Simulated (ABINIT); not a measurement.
Sr3SnO:

```
CELL_PARAMETERS angstrom
5.12000 0.00000 0.00000
0.00000 5.12000 0.00000
0.00000 0.00000 5.12000
ATOMIC_POSITIONS crystal
Sn 0.00000 0.00000 0.00000
Sr 0.50000 0.50000 0.00000
Sr 0.50000 0.00000 0.50000
Sr 0.00000 0.50000 0.50000
O 0.50000 0.50000 0.50000
```

```yaml
Program: ABINIT 10.8.3 (patched build)
Task: single point
Functional: PBE
Potentials_or_basis: JTH PAW PBE v2.0
Cutoff: 626 eV
k_mesh: 5 × 5 × 5
Occupations: fermi-dirac, width 0.05 eV
Spin: no spin polarisation
```

On this cell: pressure 1.3 GPa; largest force zero by symmetry; band gap on the k mesh none (metal or under the smearing width).

The same run follows on a disturbed copy (atoms moved at random, drawn with an rms of 0.05 Å):

```
Sn Sr O
1.0
     5.12000    0.00000    0.00000
     0.00000    5.12000    0.00000
     0.00000    0.00000    5.12000
Sn Sr O
1 3 1
Direct
  0.99944 0.00305 0.98282
  0.50811 0.50571 0.99869
  0.50033 0.99340 0.49873
  0.00070 0.49662 0.50116
  0.50395 0.50522 0.50031
```

Q: What changes?

A: The energy (extrapolated to zero smearing) moves by +3.7 meV/atom; pressure 1.4 GPa; largest force 0.272 eV/Å; band gap on the k mesh none (metal or under the smearing width).

Forces in eV/Å, atoms in the order of the input:
```
Sn   0.043 -0.028  0.199
Sr  -0.102 -0.125 -0.001
Sr  -0.010  0.268 -0.046
Sr   0.095 -0.012 -0.079
O   -0.026 -0.104 -0.073
```

Stress tensor (GPa, compression positive):
```
 1.37  0.00  0.00
 0.00  1.47 -0.04
 0.00 -0.04  1.38
```

Cost: of two timed runs behind this (PBE single point; inputs of 5 atoms), the shorter took 63 s of wall time and the longer 6.4 min, on one thread of Intel Xeon Platinum 8488C (Sapphire Rapids). Launch command: `abinit run.abi > log 2>&1`. The hosts were shared with other jobs.
